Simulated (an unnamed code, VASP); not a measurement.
# InP in two plane-wave programs

Aim: how closely do two programs agree when they are given the same cell, functional and k mesh? Of the first pair: The structure shown is the start of the unnamed-code relaxation below; VASP solves that cell, so the two are compared at the walk's first step.

Method: plane waves, with VASP 6.6.1 beside it; r2SCAN, in the unnamed code.

## (1) Set-up

The structure is trigonal, space group R3m (No. 160). The conventional cell has a = 4.135 Å, b = 4.135 Å, c = 10.232 Å, α = 90.00°, β = 90.00°, γ = 120.00°. P has 4 In at 2.54 to 2.56 Å nearest. Nearest to In lie 4 P at 2.54 to 2.56 Å. Farther neighbours are not listed.

As a file:

```cif
data_structure
_symmetry_space_group_name_H-M 'P 1'
_symmetry_Int_Tables_number 1
_cell_length_a 4.1632
_cell_length_b 4.1632
_cell_length_c 4.1632
_cell_angle_alpha 59.557
_cell_angle_beta 59.557
_cell_angle_gamma 59.557
_cell_volume 50.51
loop_
_atom_site_label
_atom_site_type_symbol
_atom_site_fract_x
_atom_site_fract_y
_atom_site_fract_z
_atom_site_occupancy
P1 P 0.75000 0.75000 0.75000 1
In2 In 0.00000 0.00000 0.00000 1
```

## (2) the unnamed code: relaxation, r2SCAN

The unnamed code runs on its PAW soft_1 files.

The two programs are compared at the cell with which this relaxation starts, whose forces are those of its first step.

input.yaml

```yaml
crystal:
  lattice:
    - [0.0196911352, 2.9438247139, 2.9438247139]
    - [2.9438247139, 0.0196911352, 2.9438247139]
    - [2.9438247139, 2.9438247139, 0.0196911352]
  atoms:
    - { symbol: P, position: [0.75, 0.75, 0.75] }
    - { symbol: In, position: [0.0, 0.0, 0.0] }
  conventional_axes: [[-1, 1, 0], [0, -1, 1], [1, 1, 1]]
kpoints:
  mp_grid: { grid: [12, 12, 12] }
hamiltonian:
  xc: r2scan
  pseudopotentials: { kind: paw, paw: { folder: soft_1 } }
scf:
  occupations: { method: gaussian, width: 0.02 }
output:
  forces: true
  stress: true
  eigenvalues: true
relax:
  adjacent_minimum: "off"
  f_tol: 0.001
  max_steps: 60
  cell: { stress_tol: 0.01, fix: [a, b, gamma] }
```

Command:

```sh
$ dft run input.yaml --threads 4 --pin off --max-ram 10240MiB --backend cpu --events-out ev --progress --plain --runs-dir out
```

Numbers of over 12 decimals in the logs are rounded to 6 here.

The log of the run:

```text
Engine: dft, aarch64-unknown-linux-gnu
Pseudopotentials: kind: paw
Pseudopotential: P, paw, valence charge 5, recommended cutoff 500 eV (meta_gga), soft_1/P.paw
Pseudopotential: In, paw, valence charge 13, recommended cutoff 500 eV (meta_gga), soft_1/In.paw
Functional definition: r2SCAN
  parameter k0 = 0.174
  parameter k1 = 0.065
  parameter a1 = 4.9479
  exchange = r2scan_x(k0 = k0, k1 = k1, a1 = a1)
  correlation = r2scan_c
Crystal: 2 atoms, lattice volume = 50.511 Å³
Basis set: ecut = 500 eV, 1255 PW (Γ), exchange–correlation on 128×128×128 points (64 copies of the dense FFT grid, shifted against one another)
Bands: 13, of which v1, the nominal top of the filled ones, is band 9 counted from 1 (8 counted from 0)
Symmetry: 6 space group operations
Space group: R3m (ITA 160), of the structure as read, at distance tolerance 3.7e-5 Å
k-points: 189 of 1728 (time reversal used)
Non-local potential: P, projectors of the file, l = 0: 2, l = 1: 2, l = 2: 1
Non-local potential: In, projectors of the file, l = 0: 2, l = 1: 2, l = 2: 2, l = 3: 1
PAW form: soft (Blöchl's): semilocal exchange-correlation on the pseudo side does not see the compensation charge
PAW frozen core: P, regenerated for the run's functional (the file was generated under x = pbe(κ = 0.804, μ = 0.219515), c = pbe(β = 0.066725))
PAW frozen core: In, regenerated for the run's functional (the file was generated under x = pbe(κ = 0.804, μ = 0.219515), c = pbe(β = 0.066725))
PAW one-centre angular grid: P, 302 points (default); XC on 160 Gauss nodes
PAW one-centre angular grid: In, 590 points (default); XC on 160 Gauss nodes
Initial density: superposition of atomic densities (chi_scale 0.1, normalization cell, long waves kept (reshape's long-wave potential 0.00 eV rms))
Initial wavefunctions: pseudopotential atomic-orbital guess
Functional: x = r2scan, c = r2scan; τ floored in thin density (d = 2e-4 eV/Å³)
SCF iter   1: F=—  HF=-6371.881699 eV  |F-HF|=—  |Δ(HF+E_count)|=         —  Δρ=3.57e-2  dr2=8.07e-1  dr2_τ=2.39e-2  ethr=3.10e-3  ⟨swp⟩=6.6  Hψ=17421  notcnv=0
preconditioner: auto → none  [insulator: Δε(μ)=1.243 eV  Ē_g=15.313 eV  σ=0.020 eV  W_gap=1.00  n_scr=14 (ndim 8)  ℏωp=22.2 eV  f_vac=0.000  D(μ)=0.00/eV (n_scr^D=0)  ε∞_Penn≈3.1]
SCF iter   2: F=—  HF=-6371.779416 eV  |F-HF|=—  |Δ(HF+E_count)|=   1.02e-1  Δρ=1.66e-2  dr2=8.53e-2  dr2_τ=1.93e-3  ethr=3.10e-3  ⟨swp⟩=3.1  Hψ=5573  notcnv=0
SCF iter   3: F=—  HF=-6371.794696 eV  |F-HF|=—  |Δ(HF+E_count)|=   1.53e-2  Δρ=5.91e-3  dr2=1.32e-2  dr2_τ=5.27e-4  ethr=4.74e-4  ⟨swp⟩=2.9  Hψ=4146  notcnv=0
SCF iter   4: F=—  HF=-6371.796016 eV  |F-HF|=—  |Δ(HF+E_count)|=   1.32e-3  Δρ=8.96e-4  dr2=3.36e-4  dr2_τ=1.10e-5  ethr=7.36e-5  ⟨swp⟩=3.5  Hψ=5014  notcnv=0
SCF iter   5: F=—  HF=-6371.795922 eV  |F-HF|=—  |Δ(HF+E_count)|=   9.46e-5  Δρ=1.72e-4  dr2=5.82e-6  dr2_τ=3.92e-7  ethr=1.87e-6  ⟨swp⟩=2.0  Hψ=4212  notcnv=0
SCF iter   6: F=—  HF=-6371.795926 eV  |F-HF|=—  |Δ(HF+E_count)|=   4.34e-6  Δρ=2.41e-5  dr2=3.77e-7  dr2_τ=6.15e-9  ethr=3.23e-8  ⟨swp⟩=3.0  Hψ=4642  notcnv=0
SCF iter   7: F=-6371.795926 eV  HF=-6371.795926 eV  |F-HF|=2.67e-9  |Δ(HF+E_count)|=   6.91e-8  Δρ=4.39e-6  dr2=1.09e-8  dr2_τ=2.20e-10  ethr=5.56e-10  ⟨swp⟩=7.2  Hψ=13059  notcnv=0
SCF 1 converged in 7 iterations: F = -6371.795926 eV  dr2 = 1.09e-8
  greatest PAW one-centre occupation: 0.981 electrons in one spin orbital (limit 2), on the In atom at site 1 (counted from 0), in its partial waves of l = 2
relax step   1: F+E_penalty+E_count = -6371.79592593 eV  Δ(F+E_penalty+E_count) = +0.000e0 eV  max|allowed force component| = 5.511e-2 eV/Å  Δτ_max = 0.0000 Å  P = +1.459 GPa  Ω = 50.511 Å³  fix = [a, b, gamma]  reactions: a +1.948, b +1.948 GPa  (7 SCF iters, dr2 threshold 1.00e-7 eV, accepted)
[...]
relax step   2: F+E_penalty+E_count = -6371.79717934 eV  Δ(F+E_penalty+E_count) = -1.253e-3 eV  max|allowed force component| = 7.490e-3 eV/Å  Δτ_max = 0.0109 Å  P = +0.880 GPa  Ω = 50.897 Å³  energy of the carried Pulay correction = -2.055e-5 eV  fix = [a, b, gamma]  reactions: a +1.409, b +1.409 GPa  (5 SCF iters, dr2 threshold 2.00e-7 eV, accepted)
[...]
relax step   3: F+E_penalty+E_count = -6371.79725149 eV  Δ(F+E_penalty+E_count) = -7.214e-5 eV  max|allowed force component| = 7.445e-4 eV/Å  Δτ_max = 0.0017 Å  P = +1.000 GPa  Ω = 50.815 Å³  energy of the carried Pulay correction = -1.620e-5 eV  fix = [a, b, gamma]  reactions: a +1.504, b +1.504 GPa  (4 SCF iters, dr2 threshold 7.97e-8 eV, accepted)
[...]
relax step   4: F+E_penalty+E_count = -6371.79726838 eV  Δ(F+E_penalty+E_count) = -1.690e-5 eV  max|allowed force component| = 7.798e-4 eV/Å  Δτ_max = 0.0000 Å  P = +1.000 GPa  Ω = 50.815 Å³  fix = [a, b, gamma]  reactions: a +1.504, b +1.504 GPa  stress off target by 6.60e-3 GPa on what of the cell is left free  SCF on the basis re-selected at this cell (its energy is not comparable with the rows above)  (7 SCF iters)
basis re-selected at this cell: Δ(F+E_penalty+E_count) = -1.690e-5 eV, ΔP = +0.000 GPa vs the last step (what re-selecting the basis moved, of the pressure what is left beyond the Pulay correction that the steps carried, after the strain that the cell walked since its last selection, with what the two solves' SCF thresholds leave and, on support functions, any second-order correction that the steps lacked; it is no m [...]
SCF converged after 7 iterations
Free energy (F): -6371.797268 eV
Harris-Foulkes:  -6371.797268 eV  (|F-HF|=0.00e0)
Internal energy: -6371.797268 eV  (E = F + TS)
E sigma→0 (E₀):  -6371.797268 eV
Fermi energy:    7.298422 eV
--- Per-component energies (eV) ---
  E_band       = -62.700568
  E_kinetic    = 287.280098
  E_local      = -1337.950481  (includes V_loc(G=0)·N_el)
  E_nonlocal   = 359.219607
  E_hartree    = 537.739738
  E_xc         = -199.364392
  E_vxc        = -159.480853  (∫ρ·V_xc dr)
  E_paw        = -4802.747604  (= ΣΔE_a)
  E_vpaw       = -296.612880  (= ΣTr[D̂ρ^β])
  E_aug_tail   = -0.000083  (compensation charges beyond the density's cutoff)
  E_vtau       = 9.364550  (kinetic-family band-sum trace: ∫τ·v_τ [+ j·A + Jᵃ·Aᵃ] dr)
  E_ewald      = -1216.848858
  E_core_change = 0.874707  (= ΣΔE_core)
  E_smearing   = -0.000000  (= −TS)
  E_closure    = -0.000000  (closes the sum)
  Σ components = -6371.797268   (vs F -6371.797268, Δ=0.00e0)
--- Forces (eV/Å), atoms counted from 1 ---
  atom   1  P      0.00078014     0.00078014     0.00078014
  atom   2  In    -0.00077944    -0.00077944    -0.00077944
  max |Σ_I F_I| component: 7.00e-7 eV/Å
--- Stress (GPa, compression-positive) ---
        1.000458      -0.503528      -0.503528
       -0.503528       1.000458      -0.503528
       -0.503528      -0.503528       1.000458
  P = ⅓ Tr σ = 1.0005 GPa (10.005 kbar)
--- Band table (eV; the first three rows and the last of 189) ---
  k-point 0: bands = [... 5 lower, -5.2014, 6.6561, 6.7678, 6.7678, 7.8287, 11.0493, 11.2171, 11.2171]
  k-point 1: bands = [... 5 lower, -5.1175, 5.9007, 6.5810, 6.6768, 8.4184, 11.1901, 11.2491, 11.3522]
  k-point 2: bands = [... 5 lower, -4.8734, 4.5974, 6.3599, 6.4526, 8.8489, 11.5101, 11.6381, 11.6561]
  k-point 188: bands = [... 5 lower, -3.4888, 0.8602, 5.8024, 5.8024, 8.7086, 11.9569, 11.9569, 14.2765]
--- Relaxed structure (3 steps of the walk, 3 accepted, 1 SCFs on fresh bases) ---
  F+E_penalty+E_count = -6371.79726838 eV   max|allowed force component| = 7.798e-4 eV/Å   (the final SCF, on the basis selected at the relaxed cell)
  cell:  # Å, volume = 50.8152 Å³
    - [0.031547, 2.955680, 2.955680]
    - [2.955680, 0.031547, 2.955680]
    - [2.955680, 2.955680, 0.031547]
  atoms:
    - { symbol: P, position: [0.750894, 0.750894, 0.750894] }
    - { symbol: In, position: [-0.000893653, -0.000893653, -0.000893653] }
```

Wall time 64 s (4 threads of Arm Neoverse N1, shared host); peak memory 0.66 GiB.

In the SCF lines HF is the Harris–Foulkes energy and dr2 the Hartree energy of the density residual, in eV; the loop may stop once dr2 is under the threshold and the program's other checks hold. Hψ counts applications of the Hamiltonian.

## (3) VASP: single point, r2SCAN, start cell, pair 1

The same cell, functional, mesh and smearing now go to VASP, with its own data sets.

Lines of VASP's logs that name or quote its potential files are left out.

INCAR

```
SYSTEM = InP
PREC = Accurate
ENCUT = 440
EDIFF = 1E-06
NELM = 120
ISMEAR = 0
SIGMA = 0.02
LREAL = .FALSE.
ALGO = Normal
METAGGA = R2SCAN
LASPH = .TRUE.
NBANDS = 15
LORBIT = 11
LWAVE = .FALSE.
LCHARG = .FALSE.
ISIF = 2
GGA_COMPAT = .FALSE.
EFERMI = MIDGAP
LMIXTAU = .TRUE.
KPAR = 2
```

POSCAR

```
InP
1.0
    0.0196910000      2.9438250000      2.9438250000
    2.9438250000      0.0196910000      2.9438250000
    2.9438250000      2.9438250000      0.0196910000
P In
1 1
Direct
    0.7499998730      0.7499998730      0.7499998730
    0.0000000000      1.0000000000      1.0000000000
```

KPOINTS

```
Automatic mesh
0
Gamma
12 12 12
0 0 0
```

Potentials, in the order of the species: P and In_d (PBE family, release 64).

Command:

```sh
$ mpirun -np 2 vasp_std
```

The log of the run:

```text
[banner, memory and clock lines left out]
running    2 mpi-ranks, on    1 nodes
 distrk:  each k-point on    1 cores,    2 groups
 distr:  one band on    1 cores,    1 groups

 POSCAR found type information on POSCAR P In
 POSCAR found :  2 types and       2 ions
|                                                                             |
|               ----> ADVICE to this user running VASP <----                  |
|                                                                             |
|     You enforced a specific xc type in the INCAR file but a different       |
|     [... a line on the potential file left out ...]
|     I HOPE YOU KNOW WHAT YOU ARE DOING!                                     |
|                                                                             |

 LDA part: xc-table for (None), standard interpolation
 POSCAR, INCAR and KPOINTS ok, starting setup
 FFT: planning ... GRIDC
 FFT: planning ... GRID_SOFT
 FFT: planning ... GRID
 WAVECAR not read
 entering main loop
       N       E                     dE             d eps       ncg     rms          rms(c)
DAV:   1     0.834296788102E+02    0.83430E+02   -0.78601E+03  5705   0.122E+03
DAV:   2    -0.284010225528E+02   -0.11183E+03   -0.10740E+03  6279   0.298E+02
DAV:   3    -0.356888049305E+02   -0.72878E+01   -0.72526E+01  7245   0.793E+01
DAV:   4    -0.358874259957E+02   -0.19862E+00   -0.19854E+00  7436   0.141E+01
DAV:   5    -0.358965543231E+02   -0.91283E-02   -0.91281E-02  8437   0.250E+00    0.749E+00
DAV:   6    -0.322846580080E+02    0.36119E+01   -0.20901E+00  7140   0.338E+01    0.402E+00
DAV:   7    -0.322957866367E+02   -0.11129E-01   -0.64164E-01  6559   0.110E+01    0.243E+00
DAV:   8    -0.322235240066E+02    0.72263E-01   -0.32337E-01  5747   0.691E+00    0.136E+00
DAV:   9    -0.322412549233E+02   -0.17731E-01   -0.28319E-01  5684   0.531E+00    0.558E-01
DAV:  10    -0.321969666865E+02    0.44288E-01   -0.43048E-02  5712   0.199E+00    0.204E-01
DAV:  11    -0.322915985899E+02   -0.94632E-01   -0.57235E-02  5691   0.219E+00    0.147E-01
DAV:  12    -0.322904035063E+02    0.11951E-02   -0.18985E-03  8129   0.452E-01    0.731E-02
DAV:  13    -0.322924493852E+02   -0.20459E-02   -0.13194E-03  5999   0.357E-01    0.691E-02
DAV:  14    -0.322910995068E+02    0.13499E-02   -0.39535E-04  6286   0.251E-01    0.334E-02
DAV:  15    -0.322924291576E+02   -0.13297E-02   -0.38763E-04  5782   0.220E-01    0.219E-02
DAV:  16    -0.322924491576E+02   -0.20000E-04   -0.19798E-05  7434   0.444E-02    0.148E-02
DAV:  17    -0.322924497496E+02   -0.59204E-06   -0.48047E-07  5389   0.556E-03
   1 F= -.32292450E+02 E0= -.32292450E+02  d E =0.000000E+00
```

Parts of OUTCAR (step 3):

```text
ion  position               nearest neighbor table
   1  0.750  0.750  0.750-   2 2.54   2 2.54   2 2.54   2 2.56
   2  0.000  0.000  0.000-   1 2.54   1 2.54   1 2.54   1 2.56

  LATTYP: Found a trigonal (rhomboedric) cell.
 ALAT       =     4.1632438070
 COS(alpha) =     0.5066775818

 Subroutine GETGRP returns: Found  6 space group operations
 (whereof  6 operations were pure point group operations)

The static configuration has the point symmetry C_3v.

 Found    189 irreducible k-points:

   k-points           NKPTS =    189   k-points in BZ     NKDIM =    189   number of bands    NBANDS=     15

   dimension x,y,z NGX =    28 NGY =   28 NGZ =   28
   dimension x,y,z NGXF=    56 NGYF=   56 NGZF=   56

   ENCUT  =  440.0 eV  32.34 Ry    5.69 a.u.   7.12  7.12  7.12*2*pi/ulx,y,z

   NELECT =      18.0000    total number of electrons

 k-points in reciprocal lattice and weights: Automatic mesh
   0.00000000  0.00000000  0.00000000       0.001
   0.08333333 -0.00000000 -0.00000000       0.003
   0.16666667 -0.00000000 -0.00000000       0.003
   0.25000000 -0.00000000 -0.00000000       0.003
   0.33333333  0.00000000 -0.00000000       0.003
   0.41666667 -0.00000000  0.00000000       0.003
   0.50000000 -0.00000000 -0.00000000       0.002
   0.08333333  0.08333333 -0.00000000       0.003
   0.16666667  0.08333333 -0.00000000       0.007
[...]
-0.41666667  0.50000000  0.41666667       0.003
   0.50000000  0.50000000  0.50000000       0.001

 average (electrostatic) potential at core
       1 -85.7724       2-101.2605

 E-fermi :   5.5512

 k-point     1 :       0.0000    0.0000    0.0000
  band No.  band energies     occupation
    ...
      5      -9.4985      2.00000
      6      -7.0032      2.00000
      7       4.9510      2.00000
      8       4.9831      2.00000
      9       4.9831      2.00000
     10       6.1192      0.00000
     11       9.3283      0.00000
     12       9.4587      0.00000
     13       9.4587      0.00000
     14      14.0816      0.00000
    ...

 k-point     2 :       0.0833   -0.0000   -0.0000
  band No.  band energies     occupation
    ...
      5      -9.4984      2.00000
      6      -6.9184      2.00000
      7       4.1310      2.00000
      8       4.8646      2.00000
      9       4.8909      2.00000
     10       6.7058      0.00000
     11       9.4582      0.00000
     12       9.5010      0.00000
     13       9.5986      0.00000
     14      14.4673      0.00000
    ...

 k-point     3 :       0.1667   -0.0000   -0.0000
  band No.  band energies     occupation
    ...
      5      -9.4977      2.00000
      6      -6.6719      2.00000
      7       2.8187      2.00000
      8       4.6427      2.00000
      9       4.6640      2.00000
     10       7.1406      0.00000
     11       9.7977      0.00000
     12       9.8715      0.00000
     13       9.9168      0.00000
     14      14.0018      0.00000
    ...

  Total        0.4365168      0.4365168      0.4365168     -0.1539051     -0.1539051     -0.1539051
  in kB       13.8460196     13.8460196     13.8460196     -4.8817656     -4.8817656     -4.8817656
  external PRESSURE =      13.8460196 kB  Pullay stress =       0.0000000 kB

  energy-cutoff  :      440.00
  volume of cell :       50.51
      direct lattice vectors                 reciprocal lattice vectors
     0.019691000  2.943825000  2.943825000    -0.171560761  0.170420831  0.170420831
     2.943825000  0.019691000  2.943825000     0.170420831 -0.171560761  0.170420831
     2.943825000  2.943825000  0.019691000     0.170420831  0.170420831 -0.171560761

 POSITION                                       TOTAL-FORCE (eV/Angst)
 -----------------------------------------------------------------------------------
      4.43050      4.43050      4.43050         0.054223      0.054223      0.054223
      0.00000      0.00000      0.00000        -0.054223     -0.054223     -0.054223
 -----------------------------------------------------------------------------------
    total drift:                                0.000050      0.000050      0.000050

  FREE ENERGIE OF THE ION-ELECTRON SYSTEM (eV)
  ---------------------------------------------------
  free  energy   TOTEN  =       -32.2924497496 eV

  energy  without entropy=      -32.2924497496  energy(sigma->0) =      -32.29244975

 total charge
# of ion       s       p       d       tot
------------------------------------------
    1        1.018   1.516   0.000   2.533
    2        0.818   0.801   9.903  11.522
--------------------------------------------------
tot          1.835   2.317   9.903  14.055

[... 3 further parts left out ...]
```

The run ends at a pressure of 1.38 GPa, with forces up to 0.094 eV/Å.

## (4) Comparison

Known differences besides the potentials themselves: VASP keeps PBE cores, the unnamed code makes them for the functional; the cutoff is 500 eV in the unnamed code and 440 eV in VASP. Total energies have different zeros and are not compared.

Forces (eV/Å; atoms numbered as in POSCAR):

| atom | unnamed code x, y, z | VASP x, y, z |
| --- | --- | --- |
| P1 | 0.055, 0.055, 0.055 | 0.054, 0.054, 0.054 |
| In2 | -0.055, -0.055, -0.055 | -0.054, -0.054, -0.054 |

The forces differ by 0.9 meV/Å r.m.s., which is 1.6 % of the r.m.s. force of 0.054 eV/Å (both taken over all components).

## (5) the unnamed code: relaxation, r2SCAN

This run makes the geometry at which the two programs are then compared. The cell compared in this pair holds 50.82 Å³, against 50.51 Å³ for the pair before.

The structure compared here is the end of the unnamed-code relaxation.

This is the run of step 2 again, met here at its other cell.

## (6) VASP: single point, r2SCAN, cell relaxed in part, pair 2

The same cell, functional, mesh and smearing now go to VASP, with its own data sets.

Changes to INCAR since step 3:

```diff
@@ -2,3 +2,3 @@
 PREC = Accurate
-ENCUT = 440
+ENCUT = 550
 EDIFF = 1E-06
```

POSCAR

```
InP
1.0
    0.0315466309      2.9556802096      2.9556802096
    2.9556802096      0.0315466309      2.9556802096
    2.9556802096      2.9556802096      0.0315466309
P In
1 1
Direct
    0.7508936531      0.7508936531      0.7508936531
    0.9991063469      0.9991063469      0.9991063469
```

KPOINTS is that of step 3.

Command:

```sh
$ mpirun -np 2 vasp_std
```

The log of the run:

```text
[banner, memory and clock lines left out]
running    2 mpi-ranks, on    1 nodes
[...]
[... a notice as in an earlier step ...]

 LDA part: xc-table for (None), standard interpolation
 POSCAR, INCAR and KPOINTS ok, starting setup
[...]
entering main loop
       N       E                     dE             d eps       ncg     rms          rms(c)
DAV:   1     0.910196161834E+02    0.91020E+02   -0.89708E+03  5698   0.141E+03
DAV:   2    -0.277037106693E+02   -0.11872E+03   -0.11417E+03  6160   0.325E+02
DAV:   3    -0.356684414066E+02   -0.79647E+01   -0.79062E+01  7322   0.837E+01
DAV:   4    -0.358905516701E+02   -0.22211E+00   -0.22201E+00  7300   0.147E+01
[...]
DAV:  15    -0.322947444699E+02   -0.39014E-03   -0.21928E-04  5852   0.181E-01    0.177E-02
DAV:  16    -0.322947609320E+02   -0.16462E-04   -0.17285E-05  6986   0.442E-02    0.122E-02
DAV:  17    -0.322947616671E+02   -0.73509E-06   -0.48329E-07  5759   0.593E-03
   1 F= -.32294762E+02 E0= -.32294762E+02  d E =0.000000E+00
```

Parts of OUTCAR (step 6):

```text
  Total        0.2857458      0.2857458      0.2857458     -0.1610289     -0.1610289     -0.1610289
  in kB        9.0094237      9.0094237      9.0094237     -5.0771621     -5.0771621     -5.0771621
  external PRESSURE =       9.0094237 kB  Pullay stress =       0.0000000 kB

 POSITION                                       TOTAL-FORCE (eV/Angst)
 -----------------------------------------------------------------------------------
      4.46249      4.46249      4.46249        -0.000111     -0.000111     -0.000111
      5.93760      5.93760      5.93760         0.000111      0.000111      0.000111
 -----------------------------------------------------------------------------------
    total drift:                                0.000075      0.000075      0.000075

  FREE ENERGIE OF THE ION-ELECTRON SYSTEM (eV)
  ---------------------------------------------------
  free  energy   TOTEN  =       -32.2947616671 eV

  energy  without entropy=      -32.2947616671  energy(sigma->0) =      -32.29476167

[... 1 part as in an earlier step ...]

[... 2 further parts left out ...]
[key lines of the parts left out:]
E-fermi :   5.4787
```

The run ends at a pressure of 0.90 GPa, with forces up to 1.9e-4 eV/Å.

(Part 1 of 2 ends here.)

[Lines on the potential files, build, host, timing and source positions are cut from VASP's logs without a mark.]

[Logs are printed without paths, hosts, clocks, repeated set-up lines and the standing remarks that a program may print on its own settings, such as how far it seeks lower states.]

[Hosts, paths, dates, database ids (printed as entryN), source tags and the programs' standing remarks are cut or masked in the printed files.]

[VASP runs that did not converge can be left out without a line of their own.]
